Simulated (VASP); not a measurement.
# In3GaN4 (P6_3mc) in VASP: electric field gradients with PBE

Aim: the electric field gradients of In3GaN4 with PBE.

Everything below comes from runs of VASP 6.6.1. Logs are shortened: lines on timing, memory, paths and dates and some standing lists are left out, and cuts for length are marked.

### Step 1. The crystal as given

It takes space group P6_3mc (No. 186, hexagonal). The conventional cell has a = 6.971 Å, b = 6.971 Å, c = 5.668 Å, α = 90.00°, β = 90.00°, γ = 120.00°. In (site symmetry m) has 4 N at 2.16 to 2.19 Å as nearest neighbours. Ga (site symmetry 3m) is surrounded by 4 N at 1.97 to 2.00 Å. N (site symmetry m) has 1 Ga at 2.00 Å and 3 In at 2.19 Å as nearest neighbours. N (site symmetry 3m) has 1 Ga at 1.97 Å and 3 In at 2.16 Å as nearest neighbours.

The cell comes from a database or a generator and needn't be the stable form of this composition.

### Step 2. Electric field gradients, PBE

INCAR reads:

```
SYSTEM = In3GaN4
ALGO = Fast
EDIFF = 1E-8
ENCUT = 520
GGA = PE
ISIF = 2
ISMEAR = -1
LASPH = .True.
LCHARG = .False.
LEFG = .True.
LREAL = Auto
LWAVE = .False.
NBANDS = 86
NELM = 100
PREC = Accurate
SIGMA = 0.02
```

KPOINTS reads:

```
k-points
0
Gamma
  5 5 5
  0 0 0
```

POSCAR reads:

```
In3GaN4
1.0
    6.9714699473      0.0000000000      0.0000000000
   -3.4857349736      6.0374700761      0.0000000000
    0.0000000000      0.0000000000      5.6681000000
In Ga N
6 2 8
Direct
    0.1696090000      0.8303910000      0.4990800000
    0.6607820000      0.8303910000      0.4990800000
    0.1696090000      0.3392180000      0.4990800000
    0.8303910000      0.6607820000      0.9990800000
    0.3392180000      0.1696090000      0.9990800000
    0.8303910000      0.1696090000      0.9990800000
    0.6666666667      0.3333333333      0.4993840000
    0.3333333333      0.6666666667      0.9993840000
    0.1769595000      0.8230405000      0.8857690000
    0.6460810000      0.8230405000      0.8857690000
    0.1769595000      0.3539190000      0.8857690000
    0.6666666667      0.3333333333      0.8460690000
    0.3333333333      0.6666666667      0.3460690000
    0.8230405000      0.6460810000      0.3857690000
    0.3539190000      0.1769595000      0.3857690000
    0.8230405000      0.1769595000      0.3857690000
```

Potentials or basis: VASP PAW PBE potentials, release 64 (In_d, Ga_d, N).

Started as:

```sh
$ cat potpaw_PBE.64/In_d/POTCAR potpaw_PBE.64/Ga_d/POTCAR potpaw_PBE.64/N/POTCAR > POTCAR
$ mpirun -np 1 vasp_std > vasp.out
```

OUTCAR:

```text
SYSTEM = In3GaN4
   EDIFF = 1E-8
   ENCUT = 520
   GGA = PE
   ISIF = 2
   ISMEAR = -1
   LASPH = .True.
   LREAL = Auto
   NELM = 100
   PREC = Accurate

 ion  position               nearest neighbor table
   1  0.170  0.830  0.499-  13 2.16  15 2.19  14 2.19   9 2.19   3 3.42   2 3.42   8 3.45   8 3.46
                             5 3.50   5 3.50   4 3.50   4 3.50   3 3.55   2 3.55
   2  0.661  0.830  0.499-  13 2.16  14 2.19  16 2.19  10 2.19   1 3.42   3 3.42   8 3.45   8 3.46
                             4 3.50   4 3.50   6 3.50   6 3.50   1 3.55   3 3.55
   3  0.170  0.339  0.499-  13 2.16  15 2.19  16 2.19  11 2.19   1 3.42   2 3.42   8 3.45   8 3.46
                             5 3.50   5 3.50   6 3.50   6 3.50   1 3.55   2 3.55
   4  0.830  0.661  0.999-  12 2.16  10 2.19   9 2.19  14 2.19   6 3.42   5 3.42   7 3.45   7 3.46
                             2 3.50   2 3.50   1 3.50   1 3.50   6 3.55   5 3.55
   5  0.339  0.170  0.999-  12 2.16  11 2.19   9 2.19  15 2.19   6 3.42   4 3.42   7 3.45   7 3.46
                             3 3.50   3 3.50   1 3.50   1 3.50   6 3.55   4 3.55
   6  0.830  0.170  0.999-  12 2.16  10 2.19  11 2.19  16 2.19   4 3.42   5 3.42   7 3.45   7 3.46
                             2 3.50   2 3.50   3 3.50   3 3.50   4 3.55   5 3.55
   7  0.667  0.333  0.499-  12 1.97  16 2.00  14 2.00  15 2.00   6 3.45   4 3.45   5 3.45   6 3.46
                             4 3.46   5 3.46
   8  0.333  0.667  0.999-  13 1.97   9 2.00  11 2.00  10 2.00   1 3.45   3 3.45   2 3.45   1 3.46
                             3 3.46   2 3.46
   9  0.177  0.823  0.886-   8 2.00   5 2.19   4 2.19   1 2.19
  10  0.646  0.823  0.886-   8 2.00   4 2.19   6 2.19   2 2.19
  11  0.177  0.354  0.886-   8 2.00   5 2.19   6 2.19   3 2.19
  12  0.667  0.333  0.846-   7 1.97   6 2.16   4 2.16   5 2.16
  13  0.333  0.667  0.346-   8 1.97   1 2.16   3 2.16   2 2.16
  14  0.823  0.646  0.386-   7 2.00   2 2.19   1 2.19   4 2.19
  15  0.354  0.177  0.386-   7 2.00   3 2.19   1 2.19   5 2.19
  16  0.823  0.177  0.386-   7 2.00   2 2.19   3 2.19   6 2.19

  LATTYP: Found a hexagonal cell.
 ALAT       =     6.9714699473
 C/A-ratio  =     0.8130423057

  Lattice vectors:

 A1 = (   6.9714699473,   0.0000000000,   0.0000000000)
 A2 = (  -3.4857349736,   6.0374700761,   0.0000000000)
 A3 = (   0.0000000000,   0.0000000000,   5.6681000000)

Analysis of symmetry for initial positions (statically):
=====================================================================
 Subroutine PRICEL returns:
 Original cell was already a primitive cell.

 Routine SETGRP: Setting up the symmetry group for a
 hexagonal supercell.

 Subroutine GETGRP returns: Found 12 space group operations
 (whereof  6 operations were pure point group operations)
 out of a pool of 24 trial point group operations.

The static configuration has the point symmetry C_3v.
 The point group associated with its full space group is C_6v.

Analysis of symmetry for dynamics (positions and initial velocities):
=====================================================================
 Subroutine PRICEL returns:
 Original cell was already a primitive cell.

 Routine SETGRP: Setting up the symmetry group for a
 hexagonal supercell.

 Subroutine GETGRP returns: Found 12 space group operations
 (whereof  6 operations were pure point group operations)
 out of a pool of 24 trial point group operations.

The dynamic configuration has the point symmetry C_3v.
 The point group associated with its full space group is C_6v.

 Subroutine INISYM returns: Found 12 space group operations
 (whereof  6 operations are pure point group operations),
 and found     1 'primitive' translations

----------------------------------------------------------------------------------------

                                     Primitive cell

  volume of cell :     238.5706

  direct lattice vectors                    reciprocal lattice vectors
     6.971469947  0.000000000  0.000000000     0.143441772  0.082816145  0.000000000
    -3.485734974  6.037470076  0.000000000     0.000000000  0.165632291  0.000000000
     0.000000000  0.000000000  5.668100000     0.000000000  0.000000000  0.176425963

  length of vectors
     6.971469947  6.971469947  5.668100000     0.165632291  0.165632291  0.176425963

  position of ions in fractional coordinates (direct lattice)
     0.169609000  0.830391000  0.499080000
     0.660782000  0.830391000  0.499080000
     0.169609000  0.339218000  0.499080000
     0.830391000  0.660782000  0.999080000
[... 77 lines left out ...]
   total plane-waves  NPLWV = 122472
   dimension x,y,z NGX =    54 NGY =   54 NGZ =   42
   dimension x,y,z NGXF=   108 NGYF=  108 NGZF=   84
   ions per type =               6   2   8
   NGX,Y,Z   is equivalent  to a cutoff of  12.88, 12.88, 12.32 a.u.
   NGXF,Y,Z  is equivalent  to a cutoff of  25.75, 25.75, 24.64 a.u.
 SYSTEM =  In3GaN4
   PREC   = accura    normal or accurate (medium, high low for compatibility)
   ISTART =      0    job   : 0-new  1-cont  2-samecut
   ICHARG =      2    charge: 1-file 2-atom 10-const
   ISPIN  =      1    spin polarized calculation?
   LNONCOLLINEAR =      F non collinear calculations
   LSORBIT =      F    spin-orbit coupling
   LASPH  =      T    aspherical Exc in radial PAW
   ENCUT  =  520.0 eV  38.22 Ry    6.18 a.u.  12.96 12.96 10.54*2*pi/ulx,y,z
   NELM   =    100;   NELMIN=  2; NELMDL= -5     # of ELM steps
   EDIFF  = 0.1E-07   stopping-criterion for ELM
   LREAL  =      T    real-space projection
   EDIFFG = 0.1E-06   stopping-criterion for IOM
   NSW    =      0    number of steps for IOM
   IBRION =     -1    ionic relax: 0-MD 1-quasi-New 2-CG
   NFREE  =      0    steps in history (QN), initial steepest desc. (CG)
   ISIF   =      2    stress and relaxation
   ISYM   =      2    0-nonsym 1-usesym 2-fastsym
   POTIM  = 0.5000    time-step for ionic-motion
   TEBEG  =    0.0;   TEEND  =   0.0 temperature during run
   PSTRESS=    0.0 pullay stress
   NELECT =     144.0000    total number of electrons
   NUPDOWN=      -1.0000    fix difference up-down
   EMIN   =  10.00;   EMAX   =-10.00  energy-range for DOS
   EFERMI =   0.00;   METHOD = LEGACY
   ISMEAR =    -1;   SIGMA  =   0.02  broadening in eV -4-tet -1-fermi 0-gaus
   EFERMI_NEDOS =   21; number of points for ismear=-14 and -15
   IALGO  =     68    algorithm
   IMIX   =      4    mixing-type and parameters
     AMIX     =   0.40;   BMIX     =  1.00
     AMIX_MAG =   1.60;   BMIX_MAG =  1.00
  volume/ion in A,a.u.               =      14.91       100.62
  Fermi-wavevector in a.u.,A,eV,Ry     =   1.383535  2.614501 26.043839  1.914168
  Thomas-Fermi vector in A             =   2.508123
   LORBIT       =      0    0 simple, 1 ext, 2 COOP (PROOUT), +10 PAW based schemes
   GGA     = PE    functional components
   LHFCALC =     F    Hartree Fock is set to
   AEXX    =    0.0000 exact exchange contribution
   IVDW    =     0    specifies the selected vdW correction
   LEPSILON=     F    determine dielectric tensor
   LRPA    =     F    only Hartree local field effects (RPA)
 non-spin polarized calculation
 RMM-DIIS sequential band-by-band and
  energy-cutoff  :      520.00
  volume of cell :      238.57
 maximum number of plane-waves:      6449
 NGX is ok and might be reduce to    54
   NGX = 25   NGY = 25   NGZ = 21

 number of electron     143.9999989 magnetization

 Free energy of the ion-electron system (eV)
  ---------------------------------------------------
  ext. energy  EPLUGINS =         0.00000000
  ---------------------------------------------------
  free energy    TOTEN  =       -88.23254871 eV

  energy without entropy =      -88.23173054  energy(sigma->0) =      -88.23213962

 E-fermi :   5.9592     XC(G=0): -10.7596

 val. band max:        5.9433996458   @ k =   0.0000   0.0000   0.0000
 cond. band min:       7.0055232802   @ k =   0.2000   0.0000   0.0000
 fundamental gap:      1.0621236344
 Fermi energy:         5.9591992549

 k-point     1 :       0.0000    0.0000    0.0000
  band No.  band energies     occupation
      1      -8.9236      2.00000
      2      -8.8372      2.00000
      3      -8.7511      2.00000
      4      -8.7194      2.00000
      5      -8.7146      2.00000
      6      -8.7146      2.00000
[... 1294 lines left out ...]
     83      12.3618      0.00000
     84      12.3972      0.00000
 [bands above 84 left out]

------------------------ aborting loop because EDIFF is reached ----------------------------------------

  FORCE on cell =-STRESS in cart. coord.  units (eV):
  Direction    XX          YY          ZZ          XY          YZ          ZX
  --------------------------------------------------------------------------------------
  -------------------------------------------------------------------------------------
  Total        0.0144409      0.0144409     -0.2451987      0.0000000     -0.0000000     -0.0000000
  in kB        0.0969812      0.0969812     -1.6466905      0.0000000     -0.0000000     -0.0000000
  external PRESSURE =      -0.4842427 kB  Pullay stress =       0.0000000 kB

 VOLUME and BASIS-vectors are now :
 -----------------------------------------------------------------------------
  energy-cutoff  :      520.00
  volume of cell :      238.57
      direct lattice vectors                 reciprocal lattice vectors
     6.971469947  0.000000000  0.000000000     0.143441772  0.082816145  0.000000000
    -3.485734974  6.037470076  0.000000000     0.000000000  0.165632291  0.000000000
     0.000000000  0.000000000  5.668100000     0.000000000  0.000000000  0.176425963

 POSITION                                       TOTAL-FORCE (eV/Angst)
 -----------------------------------------------------------------------------------
     -1.71210      5.01346      2.82884         0.000384     -0.000222     -0.029067
      1.71210      5.01346      2.82884        -0.000384     -0.000222     -0.029067
      0.00000      2.04802      2.82884         0.000000      0.000443     -0.029067
      3.48573      3.98945      5.66289        -0.000000     -0.000443     -0.029067
      1.77364      1.02401      5.66289         0.000384      0.000222     -0.029067
      5.19783      1.02401      5.66289        -0.000384      0.000222     -0.029067
[... 8 lines left out ...]
      1.85050      1.06839      2.18658        -0.026142     -0.015093      0.004024
      5.12097      1.06839      2.18658         0.026142     -0.015093      0.004024
 -----------------------------------------------------------------------------------
    total drift:                               -0.000001      0.000001      0.083767

  FREE ENERGIE OF THE ION-ELECTRON SYSTEM (eV)
  ---------------------------------------------------
  free  energy   TOTEN  =       -88.2325487128 eV

  energy  without entropy=      -88.2317305368  energy(sigma->0) =      -88.23213962

 Electric field gradients (V/A^2)
---------------------------------------------------------------------
 ion       V_xx      V_yy      V_zz      V_xy      V_xz      V_yz
---------------------------------------------------------------------
   1       0.049    -8.129     8.079    -7.082    22.828   -13.180
   2       0.050    -8.129     8.080     7.083   -22.828   -13.180
   3     -12.219     4.139     8.080     0.000     0.000    26.360
   4     -12.219     4.139     8.080     0.000    -0.000   -26.360
   5       0.050    -8.129     8.080     7.083    22.828    13.180
   6       0.049    -8.129     8.079    -7.082   -22.828    13.180
[... 8 lines left out ...]
  15       4.076    -2.276    -1.800     5.500    -1.776    -1.026
  16       4.076    -2.276    -1.800    -5.500     1.776    -1.025
---------------------------------------------------------------------

 Electric field gradients after diagonalization (V/A^2)
 (convention: |V_zz| > |V_xx| > |V_yy|)
----------------------------------------------------------------------
 ion       V_xx      V_yy      V_zz     asymmetry (V_yy - V_xx)/ V_zz
----------------------------------------------------------------------
   1     -20.325   -12.218    32.542       0.249
   2     -20.324   -12.219    32.543       0.249
   3     -20.324   -12.219    32.543       0.249
   4     -20.324   -12.219    32.543       0.249
   5     -20.324   -12.219    32.543       0.249
   6     -20.325   -12.218    32.542       0.249
[... 8 lines left out ...]
  15      -5.450    -2.243     7.694       0.417
  16      -5.451    -2.243     7.694       0.417
----------------------------------------------------------------------

           NMR quadrupolar parameters

 Cq : quadrupolar parameter    Cq=e*Q*V_zz/h
 eta: asymmetry parameters     (V_yy - V_xx)/ V_zz
 Q  : nuclear electric quadrupole moment in mb (millibarn)
----------------------------------------------------------------------
 ion       Cq(MHz)       eta       Q (mb)
----------------------------------------------------------------------
   1       0.079       0.249       1.000
   2       0.079       0.249       1.000
   3       0.079       0.249       1.000
   4       0.079       0.249       1.000
   5       0.079       0.249       1.000
   6       0.079       0.249       1.000
[... 8 lines left out ...]
  15       0.019       0.417       1.000
  16       0.019       0.417       1.000
----------------------------------------------------------------------
```

Run time: 18 min. Hardware: 1 thread of AMD EPYC 9R14 (Zen 4), shared host; peak memory 0.44 GiB.

Results:

* Free energy: -88.2325 eV
* Pressure: 0.0 GPa
* Largest force: 0.072 eV/Å
* Band gap on the k mesh: none (metal or under the smearing width)

Forces in eV/Å, atoms in the order of the input:
```
In   0.000  0.000 -0.029
In   0.000  0.000 -0.029
In   0.000  0.000 -0.029
In   0.000  0.000 -0.029
In   0.000  0.000 -0.029
In   0.000  0.000 -0.029
Ga   0.000  0.000  0.003
Ga   0.000  0.000  0.003
N   -0.026  0.015  0.004
N    0.026  0.015  0.004
N    0.000 -0.030  0.004
N    0.000  0.000  0.072
N    0.000  0.000  0.072
N    0.000  0.030  0.004
N   -0.026 -0.015  0.004
N    0.026 -0.015  0.004
```

Stress tensor (GPa, compression positive):
```
 0.01  0.00  0.00
 0.00  0.01  0.00
 0.00  0.00 -0.16
```

Electric field gradients, principal values (V/Å²):
| atom | Vxx | Vyy | Vzz |
| --- | --- | --- | --- |
| 1 In | -12.218 | -20.325 | 32.542 |
| 2 In | -12.219 | -20.324 | 32.543 |
| 3 In | -12.219 | -20.324 | 32.543 |
| 4 In | -12.219 | -20.324 | 32.543 |
| 5 In | -12.219 | -20.324 | 32.543 |
| 6 In | -12.218 | -20.325 | 32.542 |
| 7 Ga | 3.788 | 3.793 | -7.581 |
| 8 Ga | 3.788 | 3.793 | -7.581 |
| 9 N | -2.243 | -5.451 | 7.694 |
| 10 N | -2.243 | -5.450 | 7.694 |
| 11 N | -2.243 | -5.450 | 7.694 |
| 12 N | -4.293 | -4.293 | 8.586 |
| 13 N | -4.293 | -4.293 | 8.586 |
| 14 N | -2.243 | -5.450 | 7.694 |
| 15 N | -2.243 | -5.450 | 7.694 |
| 16 N | -2.243 | -5.451 | 7.694 |
